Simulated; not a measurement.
Gradients around a point defect in In2O3 with Ga replacing In

Defect: Ga replacing In, neutral cell, 40 atoms; a supercell of In2O3 (corundum type, R-3c) built from a COD entry, with the ions relaxed around the defect (PBE).

Space group R3:H (No. 146); a = 10.9740, c = 14.5100 Å, γ = 120.00°.

```csv
site,Wyckoff,site symmetry,x,y,z
Ga,3a,3.,0.0000,0.0000,0.3547
In2,9b,1,0.1673,0.8331,0.6903
In5,3a,3.,0.0000,0.0000,0.1438
In6,9b,1,0.1647,0.8358,0.4736
In9,3a,3.,0.0000,0.0000,0.6421
In10,9b,1,0.8353,0.1639,0.3092
In13,3a,3.,0.0000,0.0000,0.8580
In14,9b,1,0.8328,0.1661,0.5249
O17,9b,1,0.8141,0.9814,0.5840
O18,9b,1,0.3164,0.4807,0.5829
O19,9b,1,0.1406,0.1453,0.2546
O20,9b,1,0.3148,0.9814,0.5821
O29,9b,1,0.1707,0.0175,0.4139
O30,9b,1,0.6866,0.5209,0.4174
O31,9b,1,0.8516,0.8498,0.7494
O32,9b,1,0.6848,0.0204,0.4181
```

One atom of each set is listed; the run and its k-mesh use a cell of 40 atoms with edges of 7.97, 7.97, 7.97 Å.

All values are calculated (DFT, PBE, plane waves and PAW, scalar-relativistic, 420 eV cutoff, Γ-centred 3×3×3 k-points, Fermi–Dirac smearing 0.01 eV), not measured.

V_zz is the principal component of the electric field gradient with the largest magnitude, η = (V_xx − V_yy)/V_zz and C_Q = eQV_zz/h.

Moments used: Q(69Ga) = 171.0 mb; Q(17O) = -25.58 mb; Q(115In) = 772.0 mb.

The last gradient column comes from a run on the pure host: its own cell of 10 atoms at the same lattice, PBE, 6×6×6 k-points, ions relaxed with PBE. Small differences can come from the two k-meshes. Its pressure is 8 GPa.

(1) What gradients do the nuclei at and around the defect feel?

Answers

(1) The run is not spin-polarised.

```csv
site,atoms alike,distance (Å),to the next image (Å),V_zz (10²¹ V/m²),η,C_Q (MHz),V_zz (η) in the pure host
Ga,1,0.00,7.97,2.57,0.00,10.6,In 4.81 (0.00)
O29,3,1.98,6.21,-5.28,0.83,3.27,-4.41 (0.56)
O19,3,2.14,6.05,-4.35,0.35,2.69,-4.41 (0.56)
In5,1,3.06,6.58,3.12,0.00,58.2,4.81 (0.00)
In10,3,3.19,6.37,5.13,0.52,95.7,4.81 (0.00)
In6,3,3.57,6.31,5.28,0.30,98.5,4.81 (0.00)
In14,3,3.95,4.02,5.86,0.53,109,4.81 (0.00)
O18,3,5.09,5.70,-4.45,0.61,2.75,-4.41 (0.56)
In13,1,6.76,6.76,5.20,0.00,97.1,4.81 (0.00)
```

The nearest sites are listed, then the nearest (where missing) and the farthest of each element, and those where the tensor moves most: 9 of 16 sites, with |V_zz| up to 5.32 on the others.

Against the pure host, among the host's own atoms, the gradient tensor moves most on In14 at 3.95 Å, by 3.82 along its most changed direction (V_zz from 4.81 to 5.86); on In13, the farthest listed (6.76 Å), it moves by 0.39.

The impurity has 6 O at 1.98–2.14 Å.

The defect repeats with the cell of 40 atoms, so it feels its images. In14 and In13 lie about as near to a second image as to the first, so V_zz and η there (zeros too) aren't those beside a lone defect. The relaxation keeps the site symmetry 3 of the start, so the impurity can move only along its axis; a start off the site could end lower. Without spin–orbit coupling (the program notes it for In) the gradients can shift by some per cent, and by up to a factor of two, as the program warns. The cell keeps the host's lattice, and with the defect in it the PBE pressure is 5 GPa.

The relaxation (6 steps) took 11 min of wall time (11 min of CPU time) and 1.3 GiB at its peak, on 1 thread of Arm Neoverse V1 (aarch64; 8 cores open to the job, memory cap 3.0 GiB, no GPU), a shared host with a load of 0.6 a core.
